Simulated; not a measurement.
## Epitaxial strain in Ge: moduli and critical thickness

Computed with DFT PBEsol, scalar-relativistic, plane waves, PAW. Run with 420 eV cutoff, 18×18×8 k-mesh, Gaussian smearing of 0.10 eV, no spin polarisation.

The relaxed crystal:

```
Ge
1.0
     3.99697    0.00000    0.00000
    -1.99848    3.46148    0.00000
     0.00000    0.00000    6.59637
Ge
4
Direct
  0.66667 0.33333 0.06291
  0.33333 0.66667 0.56291
  0.66667 0.33333 0.43709
  0.33333 0.66667 0.93709
```

The a-b plane is strained alike in both directions, as on a substrate, while c and the atoms relax within the symmetry that the strain leaves. Stress is positive in compression; energies are free energies at the smearing used, per atom. Filled and empty bands just touch here, as in a zero-gap semiconductor; spin-orbit coupling, left out, could open a gap.

```tsv
strain (%)	c (Å)	σ in plane (GPa)	ΔE (meV/atom)
-4.5	6.7051	9.09	54.02
-3.0	6.6632	5.75	23.17
-1.5	6.6277	2.69	5.55
+0.0	6.5964	-0.03	0.00
+1.5	6.5685	-2.41	5.39
+3.0	6.5392	-4.38	20.26
+4.5	6.5119	-6.10	43.32
```

Question: Get the biaxial modulus twice, from the stresses and from the energies of the innermost pair.

Answer: From stress: M = −Δσ/Δε = (2.69 − (-2.41)) / 0.030 = 170 GPa. Two in-plane directions each store σε/2, so the energy density is Mε²: M = (mean ΔE)/(V ε²) = 5.47 meV / (22.816 Å³ × 0.015²) × 0.16022 GPa Å³/meV = 171 GPa. The two agree.

Question: How well does Mε², with M from the stresses, predict the outermost points?

Answer: 49.0 meV predicted against 54.0 computed at -4.5 %; 49.0 meV predicted against 43.3 computed at +4.5 %. Compression costs more than stretching, the usual sign of bonds that stiffen as they shorten.

Question: How does c respond, and up to what thickness can a film with 1 % or 2 % misfit stay coherent on a thick substrate?

Answer: c answers with ε_c = −0.30 ε. In an isotropic solid that ratio is 2ν/(1 − ν), so ν = r/(2 + r) = 0.13. A film of thickness h stores Mε²h per area, 17.0 mJ/m² per nm at 1 %. The Matthews–Blakeslee balance for pure edge misfit dislocations, h = b/(8πf(1 + ν)) × (ln(h/b) + 1), with b taken as the in-plane vector a = 4.00 Å, solved by iteration, gives 4.9 nm at f = 1 % and 1.7 nm at 2 %. This is an isotropic estimate in which the moduli cancel; the real Burgers vector, glide system, anisotropy and slow kinetics can shift it by a factor of a few, mostly upward.

This form isn't the element's structure at ambient conditions.

Cost: 7 runs of about 10 core-minutes in all, on Intel Xeon Platinum 8488C (Sapphire Rapids) (shared hosts).